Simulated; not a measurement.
# C₄H₁₀O: geometry

The task, for C₄H₁₀O: geometry.

Program: an electronic-structure code. Level of theory: the levels named in each step. These are calculated values, not measurements.

### 1 The system as given

Bond lengths: C1–C2 1.520 Å, C2–O3 1.408 Å, O3–C4 1.408 Å, C4–C5 1.520 Å, C1–H6 1.086 Å, C1–H7 1.086 Å, C1–H8 1.086 Å, C2–H9 1.103 Å, C2–H10 1.103 Å, C4–H11 1.103 Å, C4–H12 1.103 Å, C5–H13 1.086 Å, C5–H14 1.086 Å, C5–H15 1.086 Å. Angles (14 of 25 angles, heavy atoms first): C1–C2–O3 108.7°, C2–O3–C4 113.5°, O3–C4–C5 108.7°, C1–C2–H9 110.3°, C1–C2–H10 110.3°, O3–C2–H9 109.9°, O3–C2–H10 109.9°, C2–C1–H6 109.8°, C2–C1–H7 110.0°, C2–C1–H8 109.8°, O3–C4–H11 109.9°, O3–C4–H12 109.9°, C5–C4–H11 110.3°, C5–C4–H12 110.4°.

Coordinates:

```xyz
15

C    -2.3367    0.0709   -0.5822
C    -1.1976   -0.3474    0.3328
O     0.0132    0.1261   -0.2067
C     1.1404   -0.2073    0.5677
C     2.3806    0.3541   -0.1080
H    -2.3653    1.1537   -0.6631
H    -3.2828   -0.2875   -0.1863
H    -2.1838   -0.3442   -1.5742
H    -1.1629   -1.4460    0.4240
H    -1.3462    0.0666    1.3439
H     1.0353    0.2096    1.5834
H     1.2186   -1.3030    0.6634
H     3.2645    0.1100    0.4746
H     2.4777   -0.0644   -1.1056
H     2.2962    1.4335   -0.1945
```

### 2 A rough first relaxation, PBE-D4/def2-SVP

The input, input.yaml:

```yaml
crystal:
  periodic: [false, false, false]
  atoms:
    - { symbol: C, position_ang: [-2.3367, 0.07094, -0.58218] }
    - { symbol: C, position_ang: [-1.1976, -0.34736, 0.33285] }
    - { symbol: O, position_ang: [0.01323, 0.12612, -0.20675] }
    - { symbol: C, position_ang: [1.14037, -0.2073, 0.56771] }
    - { symbol: C, position_ang: [2.38057, 0.35411, -0.10795] }
    - { symbol: H, position_ang: [-2.3653, 1.15374, -0.66311] }
    - { symbol: H, position_ang: [-3.28279, -0.28752, -0.18634] }
    - { symbol: H, position_ang: [-2.18377, -0.3442, -1.57422] }
    - { symbol: H, position_ang: [-1.16293, -1.44596, 0.424] }
    - { symbol: H, position_ang: [-1.34624, 0.06664, 1.34394] }
    - { symbol: H, position_ang: [1.03535, 0.2096, 1.58338] }
    - { symbol: H, position_ang: [1.21861, -1.30301, 0.66343] }
    - { symbol: H, position_ang: [3.26447, 0.10998, 0.4746] }
    - { symbol: H, position_ang: [2.47771, -0.0644, -1.10556] }
    - { symbol: H, position_ang: [2.29622, 1.43354, -0.19445] }
basis:
  gaussian: { orbitals: def2-SVP }
hamiltonian:
  xc: pbe
  dispersion: d4
relax:
  f_tol: 0.03
  max_steps: 200
```

Started as:

```bash
$ dft run input.yaml --threads 4 --pin off --max-ram 10240MiB --backend cpu --events-out ev --progress --plain --runs-dir out
```

Further steps of the session: Relaxation, PBE0-D4/def2-TZVPP.

**Question.** What will these runs give? Wanted: C1–C2 at PBE0-D4/def2-TZVPP; C2–O3 at PBE0-D4/def2-TZVPP; O3–C4 at PBE0-D4/def2-TZVPP.

The runs gave:

| quantity | value |
| --- | --- |
| C1–C2 at PBE0-D4/def2-TZVPP | 1.507 Å |
| C2–O3 at PBE0-D4/def2-TZVPP | 1.404 Å |
| O3–C4 at PBE0-D4/def2-TZVPP | 1.404 Å |

In words: Against the measured dipole moment of C4H10O, 1.15 D (NIST CCCBDB Release 22 (SRD 101), experimental dipoles), the calculated 1.03 D is off by -10.5 %. That is PBE0-D4/def2-TZVPP.

**Sources of the measured values.**

From NIST CCCBDB Release 22 (SRD 101), experimental dipoles, for the gas of C4H10O: dipole moment 1.15 D.

Run times: of two timed runs behind this (inputs of 15 atoms), the shorter took 6.1 s of wall time and the longer 28 s, on 4 threads of Arm Neoverse V2. Of these: PBE0-D4/def2-TZVPP relaxation, 28 s. The hosts were shared with other jobs. The program was a development build.
